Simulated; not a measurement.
## Run, SrGa₄

The input, for the program (plane waves, PAW):

```yaml
crystal:
  lattice:
    - [0.0, 4.427264, 0.0]
    - [4.427264, 0.0, 0.0]
    - [2.213632, 2.213632, -5.359582]
  atoms:
    - { symbol: Sr, position: [0.0, 0.0, 0.0] }
    - { symbol: Ga, position: [0.38, 0.38, 0.24] }
    - { symbol: Ga, position: [0.62, 0.62, 0.76] }
    - { symbol: Ga, position: [0.75, 0.25, 0.5] }
    - { symbol: Ga, position: [0.25, 0.75, 0.5] }
  symmetry: { tolerance: 0.0003 }
kpoints:
  mp_grid: { grid: [6, 6, 6], shift: [0, 0, 0] }
  band_path:
    path:
      - [0.0, 0.0, 0.0]
      - [0.5, 0.5, 0.5]
      - [0.5, 0.5, 0.25]
      - [0.0, 0.5, 0.0]
      - [0.0, 0.0, 0.0]
      - [0.0, 0.0, -0.5]
      - [0.0, 0.4147059, -0.29264705]
      - [0.0, 0.5852941, 0.29264705]
      - [0.0, 0.0, 0.0]
      - [0.5, 0.5, 0.5]
      - [0.4147059, 0.5852941, 0.5]
    npoints: 6
magnetization:
  spin_polarized: false
scf:
  occupations: { method: methfessel_paxton, width: 0.0626 }
  lower_state_search: "off"
  max_iter: 200
hamiltonian:
  pseudopotentials: { kind: paw }
  xc: r2scan
basis:
  ecutwfc: 500
  fft_grid_basis: typed
output:
  forces: true
  stress: true
  eigenvalues: true
  bader: true
  populations: true
  elf: true
  write_potential: true
  volumetric_format: npy
  dos:
    e_range: [-12, 8]
    de: 0.05
    projected: { site_lists: { Ga: [Ga], Sr: [Sr] } }
checkpoint:
  read: saved_state
```

The run starts from an earlier solution of this cell. 

Parts of the output:

```
SCF iter   1: F=—  Δρ=1.85e-3  dr2=9.35e-3  dr2_τ=1.94e-4
SCF iter   2: F=—  S|Δr|=    0.00e0  Δρ=9.87e-4  dr2=2.09e-3  dr2_τ=1.82e-5
SCF iter   3: F=—  S|Δr|=    0.00e0  Δρ=3.86e-4  dr2=1.91e-4  dr2_τ=2.25e-6
SCF iter   4: F=—  S|Δr|=    0.00e0  Δρ=1.38e-4  dr2=2.94e-5  dr2_τ=3.11e-7
SCF iter   5: F=—  S|Δr|=    0.00e0  Δρ=3.61e-5  dr2=2.58e-6  dr2_τ=6.66e-8
SCF iter   6: F=—  S|Δr|=    0.00e0  Δρ=8.52e-6  dr2=7.70e-8  dr2_τ=1.32e-9
SCF iter   7: F=-18718.5865 eV  S|Δr|=    0.00e0  Δρ=5.57e-6  dr2=2.10e-8  dr2_τ=3.66e-10
Free energy (F): -18718.5865 eV
Harris-Foulkes:  -18718.5865 eV  (|F-HF|=4.53e-8)
Internal energy: -18718.5861 eV  (E = F + TS)
E sigma→0 (E₀):  -18718.5864 eV
Entropy (-TS):   -0.0004 eV (-0.087 meV/atom)
Fermi energy:    10.0569 eV
--- Per-component energies (eV) ---
  E_band       = -249.7936
  E_kinetic    = 707.3392
  E_local      = -8499.4107  (includes V_loc(G=0)·N_el)
  E_nonlocal   = 1898.8908
  E_hartree    = 3881.5024
  E_xc         = -415.4106
  E_vxc        = -419.7282  (∫ρ·V_xc dr)
  E_paw        = -10720.2386  (= ΣΔE_a)
  E_vpaw       = -1722.5885  (= ΣTr[D̂ρ^β])
  E_aug_tail   = -0.0001  (compensation charges beyond the density's cutoff)
  E_vtau       = 22.6874  (kinetic-family band-sum trace: ∫τ·v_τ [+ j·A + Jᵃ·Aᵃ] dr)
  E_ewald      = -5568.5001
  E_core_change = -2.7583  (= ΣΔE_core)
  E_smearing   = -0.0004  (= −TS)
--- Forces (eV/Å), atoms counted from 1 ---
  atom   1  Sr     0.0000     0.0000     0.0000
  atom   2  Ga     0.0000     0.0000     0.2239
  atom   3  Ga     0.0000     0.0000    -0.2239
  atom   4  Ga     0.0000     0.0000     0.0000
  atom   5  Ga     0.0000     0.0000     0.0000
--- Stress (GPa, compression-positive) ---
        0.2429       0.0000       0.0000
        0.0000       0.2429       0.0000
        0.0000       0.0000      -0.4746
  P = ⅓ Tr σ = 0.0037 GPa (0.037 kbar)
--- Löwdin populations: 5 sites ---
  site symbol       q [e]
     0     Sr      8.1307
     1     Ga     13.5165
     2     Ga     13.5165
     3     Ga     13.2888
     4     Ga     13.2888
  spilling = 0.0042 (of n_electrons = 62.0000)
--- Bader charges: 5 sites ---
  site symbol  charge [e]  shift [e]
     0     Sr      1.3829     0.0000
     1     Ga     -0.4409     0.0001
     2     Ga     -0.4409     0.0001
     3     Ga     -0.2505     0.0001
     4     Ga     -0.2505     0.0001
```

Origin: a database entry at a rescaled volume.

Cost: the run behind this (5 atoms in its input) took 93 s of wall time on one thread (processor not recorded). The program was a development build.
